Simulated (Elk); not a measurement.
## KBr: strain and displacement

```
CELL_PARAMETERS angstrom
4.04350 0.00000 0.00000
0.00000 4.04350 0.00000
0.00000 0.00000 4.04350
ATOMIC_POSITIONS crystal
K 0.00000 0.00000 0.00000
Br 0.50000 0.50000 0.50000
```

Atom numbers follow the list: K1, Br2.

The cell is the one relaxed in the Materials Project (mp-570891), not relaxed further here; entries there can be hypothetical.

Method: DFT, PBE, all-electron APW+lo, Dirac cores, scalar-relativistic bands (Elk 11.2.3 with local patches).

Settings: a Γ-centred 7×7×7 k mesh, Fermi–Dirac smearing of 0.0272 eV, R·Kmax = 8 on the mean sphere radius, lmax = 10, no spin polarisation; local orbitals for empty d or f shells were added to the species files; no run of a second program bears this one out, and levels, gaps and moments can depend on Elk's basis and start.

Semilocal functionals give too small gaps.

x, y and z are the Cartesian axes of the cell as listed; fractional coordinates follow a strain, and an engineering shear is twice the off-diagonal strain component.

Vzz stands for the principal value of largest size of the field-gradient tensor, whatever its axis.

Q: With this change (xy engineering shear strain of +3 %), what becomes of the field gradients and gap?

A: Vzz in 10²¹ V/m²: K1 0 → 0.23 (η = 0.95), Br2 0 → -0.07 (η = 0.90); gap on the k mesh 3.91 → 3.91 eV.

Two timed runs behind this (inputs of 2 atoms) took 45 s of wall time each, on one thread of Arm Neoverse V2 or Intel Xeon Platinum 8488C (Sapphire Rapids). Launch command: `OMP_NUM_THREADS=1 elk`. The hosts were shared with other jobs.
